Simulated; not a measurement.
# Calculated quadrupolar parameters for SnO2

The cell is a computed structure from the Materials Project (it need not be an observed phase), taken as it stands.

Space group Pbcn (No. 60); a = 4.7351, b = 5.7509, c = 5.2471 Å.

```
site  Wyckoff  site symmetry       x       y       z
  Sn       4c            .2.  0.5000  0.6654  0.7500
   O       8d              1  0.7303  0.6071  0.0786
```

One atom of each set is listed.

Computed with an electronic-structure code: DFT, r2SCAN, plane waves and PAW (field gradients read without the response of the frozen cores, which leaves them typically 4 to 6 % off), scalar-relativistic, 500 eV cutoff, Γ-centred 5×4×5 k-points, Fermi–Dirac smearing 0.02 eV.

V_zz is the principal component of the electric field gradient with the largest magnitude, η = (V_xx − V_yy)/V_zz and C_Q = eQV_zz/h.

O-17: I = 5/2, Q = -25.58 mb. Nuclear quadrupole moments: year-2017 set (Pyykkö).

```csv
site,atoms,first shell,V_zz (10²¹ V/m²),η,C_Q (MHz)
Sn,4,6 O at 2.04–2.11 Å,-2.51,0.56,–
O,8,3 Sn at 2.04–2.11 Å; also 1 Sn at 3.32 Å,-10.63,0.41,6.57
```

At O V_zz stands upright on the plane through its three neighbours (within 2°).

Sn has no stable isotope with a ground-state quadrupole moment in the table, so no C_Q is given.

Without spin–orbit coupling (the program notes it for Sn) the gradients can shift by some per cent, and by up to a factor of two, as the program warns.

The run took 28 s of wall time (28 s of CPU time) and 0.79 GiB at its peak, on 1 thread of Intel Xeon Platinum 8488C (Sapphire Rapids) (x86_64; 16 cores open to the job, memory cap 3.0 GiB, no GPU), a shared host with a load of 0.2 a core.
